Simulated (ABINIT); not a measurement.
# TlBi2 (P6/mmm) in ABINIT: further runs

Aim: see how the results for TlBi2 move with the level of theory and the settings. Levels: BP86, PBEsol. Tasks: band structure.

Program: ABINIT 10.8.3 (patched build). These are calculated values, not measurements. Logs are shortened: lines on timing, memory, paths and dates and some standing lists are left out, and cuts for length are marked. The log counts tension as positive stress, the text compression.

## Step 1: The crystal as given

The structure is hexagonal, space group P6/mmm (No. 191). Conventional cell: a = 5.709 Å, b = 5.709 Å, c = 3.394 Å, α = 90.00°, β = 90.00°, γ = 120.00°. Bi (site symmetry -6m2) has 5 Bi at 3.30 to 3.39 Å and 6 Tl at 3.71 Å as nearest neighbours. Around Tl (site symmetry 6/mmm) lie 2 Tl at 3.39 Å and 12 Bi at 3.71 Å.

The cell is a database's computed one.

## Step 2: Band structure, BP86

Input file run.abi:

```
# Datasets: ground state, then fixed potential
ndtset 2

# Pseudopotentials
pp_dirpath "./"
pseudos "Bi.GGA_PBE-JTH.xml, Tl.GGA_PBE-JTH.xml"

# Structure
acell 3*1.0 Angstrom
rprim
     5.7086645028     0.0000000000     0.0000000000
    -2.8543322514     4.9438484811     0.0000000000
     0.0000000000     0.0000000000     3.3937555800
ntypat 2
znucl 83 81
natom 3
typat 1 1 2
xred
     0.3333333333     0.6666666667     0.5000000000
     0.6666666667     0.3333333333     0.5000000000
     0.0000000000     0.0000000000     0.0000000000

# Plane-wave basis
ecut 17.0
pawecutdg 34.0

# Exchange and correlation
ixc -106132

# Bands and occupations
occopt 3
tsmear 0.05 eV

# SCF cycle
nstep 100

# Output
iomode 3
prtwf 0
prteig 0
prtebands 0
enunit 1
prtden1 1
prtvha1 1
prtvclmb1 1
prtpot1 1

# Dataset 1
kptopt1 1
ngkpt1 6 6 8
nshiftk1 1
shiftk1 0.0 0.0 0.0
nband1 26
tolvrs1 1.0e-9

# Dataset 2: bands along G-M-K-G-A-L-H-A
iscf2 -2
getden2 1
nband2 30
nbdbuf2 2
tolwfr2 1.0e-12
kptopt2 -7
ndivsm2 5
prteig2 1
prtvol2 -3
kptbounds2
     0.0000000000     0.0000000000     0.0000000000
     0.5000000000     0.0000000000     0.0000000000
     0.3333333333     0.3333333333     0.0000000000
     0.0000000000     0.0000000000     0.0000000000
     0.0000000000     0.0000000000     0.5000000000
     0.5000000000     0.0000000000     0.5000000000
     0.3333333333     0.3333333333     0.5000000000
     0.0000000000     0.0000000000     0.5000000000
```

Potentials or basis: JTH PAW PBE v2.0.

Command:

```sh
> abinit run.abi > log 2>&1
```

run.abo:

```text
.Version 10.8.3 of ABINIT
 DATASET    1 : space group P6/m m m (#191); Bravais hP (primitive hexag.)
================================================================================
 Values of the parameters that define the memory need for DATASET  1.
     intxc =       0    ionmov =       0      iscf =      17    lmnmax =      18
     lnmax =       6     mgfft =      45  mpssoang =       3    mqgrid =    3001
     natom =       3  nloc_mem =       2    nspden =       1   nspinor =       1
    nsppol =       1      nsym =      24    n1xccc =       1    ntypat =       2
    occopt =       3   xclevel =       2
       mpw =        2180          nfft =       48600          nkpt =          35
 PAW method is used; the additional fine FFT grid is defined by:
   mgfftf=        60    nfftf =    129600
================================================================================
================================================================================

 DATASET    2 : space group P6/m m m (#191); Bravais hP (primitive hexag.)
================================================================================
 Values of the parameters that define the memory need for DATASET  2.
     intxc =       0    ionmov =       0      iscf =      -2    lmnmax =      18
     lnmax =       6     mgfft =      45  mpssoang =       3    mqgrid =    3001
     natom =       3  nloc_mem =       2    nspden =       1   nspinor =       1
    nsppol =       1      nsym =      24    n1xccc =       1    ntypat =       2
    occopt =       3   xclevel =       2
       mpw =        2188          nfft =       48600          nkpt =          62
 PAW method is used; the additional fine FFT grid is defined by:
   mgfftf=        60    nfftf =    129600
================================================================================
================================================================================

--------------------------------------------------------------------------------
------------- Echo of variables that govern the present computation ------------
--------------------------------------------------------------------------------
 -outvars: echo values of preprocessed input variables --------
            acell      1.8897261259E+00  1.8897261259E+00  1.8897261259E+00 Bohr
              amu      2.08980370E+02  2.04383300E+02
             ecut      1.70000000E+01 Hartree
           enunit           1
           getden1          0
           getden2          1
             iscf1         17
             iscf2         -2
[... 956 lines left out ...]

 ----iterations are completed or convergence reached----

 Mean square residual over all n,k,spin=   55.614E-14; max=  99.920E-14
 reduced coordinates (array xred) for    3 atoms
       0.333333333333      0.666666666667      0.500000000000
       0.666666666667      0.333333333333      0.500000000000
       0.000000000000      0.000000000000      0.000000000000

 cartesian coordinates (angstrom) at end:
    1     -0.00000000000000     3.29589898740000     1.69687779000000
    2      2.85433225140000     1.64794949370000     1.69687779000000
    3      0.00000000000000     0.00000000000000     0.00000000000000
 length scales=  1.889726125908  1.889726125908  1.889726125908 bohr
              =  1.000000000000  1.000000000000  1.000000000000 angstroms
 Eigenvalues (   eV  ) for nkpt=  62  k points:
 kpt#   1, nband= 30, wtk=  1.00000, kpt=  0.0000  0.0000  0.0000 (reduced coord)
 -16.14511  -16.06656  -16.06656  -16.04565  -15.99376  -15.99376  -15.98336  -15.98336
 -15.94455  -15.94455   -6.02153   -4.95329   -4.67273   -4.67273   -4.53248   -4.53248
  -3.13148    0.70499    3.72731    3.72731    5.01864    5.01864    9.01646   12.07427
  13.23301   13.23301   13.49900   15.41866   17.59321   17.66529
 kpt#   2, nband= 30, wtk=  1.00000, kpt=  0.0556  0.0000  0.0000 (reduced coord)
 -16.14474  -16.07003  -16.06807  -16.04307  -15.99393  -15.99367  -15.98216  -15.98142
 -15.94489  -15.94443   -6.00618   -4.95313   -4.67641   -4.67196   -4.53269   -4.53250
  -3.15303    0.66725    3.63702    3.68788    5.14478    5.20094    9.03554   12.04487
  12.97867   13.17465   13.52425   15.37005   17.36765   17.44378
 kpt#   3, nband= 30, wtk=  1.00000, kpt=  0.1111  0.0000  0.0000 (reduced coord)
 -16.14422  -16.07821  -16.07342  -16.03880  -15.99444  -15.99286  -15.97968  -15.97661
 -15.94635  -15.94445   -5.96049   -4.95322   -4.68805   -4.67062   -4.53326   -4.53276
  -3.21627    0.55722    3.43486    3.65975    5.45439    5.65135    9.09228   11.95979
  12.36987   12.99538   13.57035   15.23345   16.91691   17.05838
 kpt#   4, nband= 30, wtk=  1.00000, kpt=  0.1667  0.0000  0.0000 (reduced coord)
 -16.14313  -16.08714  -16.08057  -16.03517  -15.99499  -15.99172  -15.97515  -15.96972
[... 279 lines left out ...]
 -16.06743  -16.06342  -16.06108  -16.05826  -16.00112  -15.99907  -15.98884  -15.96957
 -15.94565  -15.84860   -4.80853   -4.77270   -4.62172   -4.62026   -4.42072   -4.27499
  -1.79588    0.77801    4.50832    4.96574    5.00953    5.25763    6.25087    8.52100
   8.79653    8.87495    9.04758   11.52161   11.68074   16.79275
 kpt#  61, nband= 30, wtk=  1.00000, kpt=  0.0333  0.0333  0.5000 (reduced coord)
 -16.06181  -16.06077  -16.06076  -16.06002  -16.00001  -15.99950  -15.98205  -15.97524
 -15.95662  -15.84778   -4.78261   -4.77176   -4.62099   -4.62062   -4.42235   -4.34719
  -1.70778    0.71973    4.66032    5.05184    5.10603    5.16306    6.43165    8.36272
   8.47858    8.86573    8.93858   11.30902   11.35569   17.59458
 kpt#  62, nband= 30, wtk=  1.00000, kpt=  0.0000  0.0000  0.5000 (reduced coord)
 -16.06131  -16.06131  -16.05950  -16.05950  -15.99991  -15.99991  -15.97762  -15.97762
 -15.96259  -15.84747   -4.77193   -4.77193   -4.62076   -4.62076   -4.42274   -4.37390
  -1.67716    0.70024    4.71499    5.08074    5.13036    5.13036    6.53438    8.30955
   8.30955    8.89869    8.89869   11.23712   11.23712   17.96725

== END DATASET(S) ==============================================================
================================================================================

 -outvars: echo values of variables after computation  --------
            acell      1.8897261259E+00  1.8897261259E+00  1.8897261259E+00 Bohr
           etotal1    -1.9574173481E+02
            fcart1     4.1600111768E-30  2.4017835728E-29 -0.0000000000E+00
                      -2.0800055884E-30 -2.2816943941E-29 -0.0000000000E+00
                      -2.0800055884E-30 -1.2008917864E-30 -0.0000000000E+00
            rprim      5.7086645028E+00  0.0000000000E+00  0.0000000000E+00
                      -2.8543322514E+00  4.9438484811E+00  0.0000000000E+00
                       0.0000000000E+00  0.0000000000E+00  3.3937555800E+00
           strten1     3.2217288611E-05  3.2217288635E-05  4.0530973260E-05
                       0.0000000000E+00  0.0000000000E+00  0.0000000000E+00
           xangst     -3.4414922031E-17  3.2958989874E+00  1.6968777900E+00
                       2.8543322514E+00  1.6479494937E+00  1.6968777900E+00
                       0.0000000000E+00  0.0000000000E+00  0.0000000000E+00
             xred      3.3333333333E-01  6.6666666667E-01  5.0000000000E-01
                       6.6666666667E-01  3.3333333333E-01  5.0000000000E-01
                       0.0000000000E+00  0.0000000000E+00  0.0000000000E+00
 Calculation completed.
```

It took 4.1 min on 1 thread of Arm Neoverse V1, shared host; peak memory 0.2 GiB.

Results:

| Item | Value |
| --- | --- |
| Free energy | -5326.4040 eV |
| Band gap on the k mesh | none (metal or under the smearing width) |
| Valence electrons inside the program's atomic spheres | Bi 12.16; Tl 10.72 |

Levels at the corners of the path, in eV from the Fermi level:
```tsv
point	band 20	band 21	band 22	band 23	band 24	band 25
Γ	-3.22	-1.93	-1.93	2.07	5.13	6.29
M	-0.66	-0.17	1.74	2.84	3.13	3.22
K	-1.95	-1.95	2.79	3.52	3.52	4.03
Γ	-3.22	-1.93	-1.93	2.07	5.13	6.29
A	-1.87	-1.82	-1.82	-0.41	1.36	1.36
L	-2.70	-2.57	-2.32	1.25	2.13	2.13
H	-3.70	-3.70	0.40	0.40	1.15	3.09
A	-1.87	-1.82	-1.82	-0.41	1.36	1.36
```

Caveat: the cutoff is too short for stress, so the log's stress isn't used; the PAW data sets were made with another functional, which shifts forces and pressure a little; spin-orbit coupling is left out, which moves the levels of the heavy elements.

## Step 3: Band structure, PBEsol

Changes to run.abi since step 2:

```diff
@@ -5,10 +5,10 @@
 pp_dirpath "./"
-pseudos "Bi.GGA_PBE-JTH.xml, Tl.GGA_PBE-JTH.xml"
+pseudos "Bi.GGA_PBE-JTH_sp.xml, Tl.GGA_PBE-JTH_sp.xml"
 
 # Structure
-acell 3*1.0 Angstrom
+acell 10.7878124477 10.7878124477 6.4132685801
 rprim
-     5.7086645028     0.0000000000     0.0000000000
-    -2.8543322514     4.9438484811     0.0000000000
-     0.0000000000     0.0000000000     3.3937555800
+     1.0000000000     0.0000000000     0.0000000000
+    -0.5000000000     0.8660254038     0.0000000000
+     0.0000000000     0.0000000000     1.0000000000
 ntypat 2
@@ -23,7 +23,7 @@
 # Plane-wave basis
-ecut 17.0
-pawecutdg 34.0
+ecut 408.170794 eV
+pawecutdg 30.0
 
 # Exchange and correlation
-ixc -106132
+ixc -116133
 
@@ -41,7 +41,3 @@
 prtebands 0
-enunit 1
 prtden1 1
-prtvha1 1
-prtvclmb1 1
-prtpot1 1
 
@@ -52,3 +48,3 @@
 shiftk1 0.0 0.0 0.0
-nband1 26
+nband1 11
 tolvrs1 1.0e-9
@@ -58,3 +54,3 @@
 getden2 1
-nband2 30
+nband2 15
 nbdbuf2 2
```

Potentials or basis: JTH PAW PBE v2.0 sp.

Command:

```sh
> abinit run.abi > log 2>&1
```

It took 52 s on 1 thread of Arm Neoverse V1, shared host; peak memory 0.13 GiB.

The run converged. Its results:

* Free energy: -371.0180 eV
* Pressure: -1.7 GPa
* Band gap on the k mesh: none (metal or under the smearing width)
* Valence electrons inside the program's atomic spheres: Bi 3.44; Tl 1.91

Stress tensor (GPa, compression positive):
```
-1.66  0.00  0.00
 0.00 -1.66  0.00
 0.00  0.00 -1.77
```

Levels at the corners of the path, in eV from the Fermi level:
| point | band 4 | band 5 | band 6 | band 7 | band 8 | band 9 | band 10 | band 11 |
| --- | --- | --- | --- | --- | --- | --- | --- | --- |
| Γ | -3.37 | -3.37 | -2.03 | -2.03 | 2.31 | 5.26 | 6.45 | 6.45 |
| M | -4.55 | -0.62 | -0.15 | 1.80 | 2.87 | 3.30 | 3.43 | 4.02 |
| K | -2.22 | -1.99 | -1.99 | 3.01 | 3.70 | 3.70 | 4.23 | 4.23 |
| Γ | -3.37 | -3.37 | -2.03 | -2.03 | 2.31 | 5.26 | 6.45 | 6.45 |
| A | -2.13 | -1.77 | -1.77 | -1.77 | -0.37 | 1.28 | 1.28 | 2.04 |
| L | -4.26 | -2.75 | -2.56 | -2.38 | 1.14 | 2.20 | 2.30 | 3.43 |
| H | -3.77 | -3.77 | -3.77 | 0.44 | 0.44 | 1.20 | 3.19 | 3.19 |
| A | -2.13 | -1.77 | -1.77 | -1.77 | -0.37 | 1.28 | 1.28 | 2.04 |

Caveat: the PAW data sets were made with another functional, which shifts forces and pressure a little; spin-orbit coupling is left out, which moves the levels of the heavy elements; this set keeps more shells in the core, which shifts pressures and gaps.
